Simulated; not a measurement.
CuO:

```
Cu O
1.0
     2.34465   -1.71340    0.00000
     2.34465    1.71340    0.00000
    -0.86055    0.00000    5.05944
Cu O
2 2
Cartesian
  1.1723 0.8457 0.0000
  0.7420 -0.8457 2.5297
  2.0724 -0.2841 1.2836
  1.6421 0.2841 3.8133
```

Base run:

```yaml
Program: an electronic-structure code
Functional: PBE
Potentials_or_basis: built-in PAW
Cutoff: "420 eV (not typed: the program's choice for these potentials)"
k_mesh: 10 × 10 × 5
Occupations: fermi-dirac, width 0.05 eV
Spin: no spin polarisation
```

Its results: band gap on the k mesh none (metal or under the smearing width); pressure 5.7 GPa; largest force 0.759 eV/Å.

Q: The run is repeated on the same cell with these changes: hubbard terms from none to Cu d U = 5 eV; hubbard projectors from none to ortho-atomic (the default). What comes out?

A: Band gap on the k mesh none (metal or under the smearing width); pressure 8.1 GPa; largest force 0.833 eV/Å.

Caveats: the run has no spin polarisation; semilocal functionals often make such compounds metallic where correlation or magnetic order opens a gap, which also shifts bond lengths (some runs); U without spin polarisation on a metal has little footing (some runs).

Wall-clock times with 4 atoms in the input: PBE+U band structure, 19 s; PBE band structure, 21 s. They ran on 2 threads of Arm Neoverse V1. The times give a sense of scale, and aren't a controlled comparison. The hosts were shared, and the program was a development build.
